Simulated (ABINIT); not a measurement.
Runs of ABINIT 10.8.3 (patched build) on SbAs. Symmetry: R3m, No. 160, trigonal system. The conventional cell has a = 4.065 Å, b = 4.065 Å, c = 11.150 Å, α = 90.00°, β = 90.00°, γ = 120.00°. Sb (site symmetry 3m) is surrounded by 3 As at 2.73 Å. As (site symmetry 3m) has 3 Sb at 2.73 Å as nearest neighbours. The cell is a database's computed one.

```tsv
task	level	potentials or basis	k mesh	gap on the mesh (eV)	largest force (eV/Å)
band structure	PBEsol	JTH PAW PBE v2.0	8 × 8 × 8	none	0.11
band structure	PW91	JTH PAW PBE v2.0	8 × 8 × 8	none	(a)
single point	PBE	JTH PAW PBE v2.0	6 × 6 × 6	none	(b)
single point	LDA	JTH PAW LDA v2.0	10 × 10 × 10	none	0.01
band structure	revPBE	JTH PAW PBE v2.0	8 × 8 × 8	none	0.20
```

Alike in all rows: no spin polarisation; cell as given; cutoff (eV) 408; smearing fermi-dirac 0.05 eV.

Task: Estimate the missing entries.

Result: (a) 0.16; (b) 0.12.

Caveats: the PAW data sets were made with another functional, which shifts forces and pressure a little (some runs); spin-orbit coupling is left out, which moves the levels of the heavy elements (some runs).

A k mesh can miss the band edges, and the runs leave out spin-orbit coupling on As, Sb.

A gap of «none» marks a metal or a gap under the smearing width.

Wall time of the runs with 2 atoms in the input: PBE single point, 27 s; PBEsol band structure, 60 s; revPBE band structure, 60 s; PW91 band structure, 64 s; LDA single point, 79 s. They ran on one thread of Arm Neoverse V1. Launch command: `abinit run.abi > log 2>&1`. Each time covers all that its run computed. The hosts were shared with other jobs, which can slow a run.
